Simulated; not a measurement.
**Ideal shear of a crystal plane in TiAl**

Method: DFT PBE, scalar-relativistic, plane waves, PAW. Settings: plane waves to 420 eV, k-mesh 21×21×5 (Γ-centred), Gaussian smearing 0.15 eV. No spin polarisation. Energies are free energies at this smearing, counted from the undisturbed cell; pressure is positive in compression.

Reference structure (relaxed at this level; it needn't be the usual structure):

```
Ti Al
1.0
    -2.82209    0.00000    0.00000
     0.00000   -2.82209    0.00000
     0.00000    0.00000   12.23030
Ti Al
3 3
Direct
  0.00000 0.00000 0.91665
  0.00000 0.00000 0.24998
  0.00000 0.00000 0.58332
  0.50000 0.50000 0.08332
  0.50000 0.50000 0.41665
  0.50000 0.50000 0.74998
```

The cut lies on the cell's a–b face, a (0 0 1) plane (indices in the standard cell, whose axes needn't be the Cartesian ones shown) of area 7.96 Å², between layers 2.04 Å apart. Vector c is tilted by f times 1·a + 0·b (length 2.822 Å) with the atoms' Cartesian places fixed: one unrelaxed fault a cell. The traction is dγ/du, the slope of γ against the slip u in Å. Some rows repeat others by symmetry and weren't run.

```csv
f,γ (mJ/m²),traction (GPa)
0.0000,0,0.0
0.1000,194,13.4
0.2000,718,22.7
0.3000,1393,23.4
0.4000,1937,13.9
0.5000,2138,0.0
0.6000,1937,-13.9
0.8000,718,-22.7
```

Q: Read off the first barrier and the stress needed to climb it, and compare with Frenkel's sinusoid.

A: The first sampled maximum lies at f = 0.500, a slip of 1.41 Å, with γ ≈ 2138 mJ/m², which stands in for the unstable fault energy γ_us, and the steepest sampled slope before it is 23.4 GPa. A sinusoid γ = γ_us sin²(πu/λ) with its maximum there has λ = 2.82 Å and a largest slope πγ_us/λ = 23.8 GPa (1 mJ/m² per Å = 0.01 GPa).

Q: Is there a metastable fault on this line?

A: Apart from points where γ returns to about zero, no local minimum shows among the samples, so at this sampling the line offers no fault for a dislocation to split on; a fault can still lie off the line.

The cut is rigid; relaxing the faces lowers these energies and usually the stresses.

In a metal these slopes depend on the k mesh and the smearing.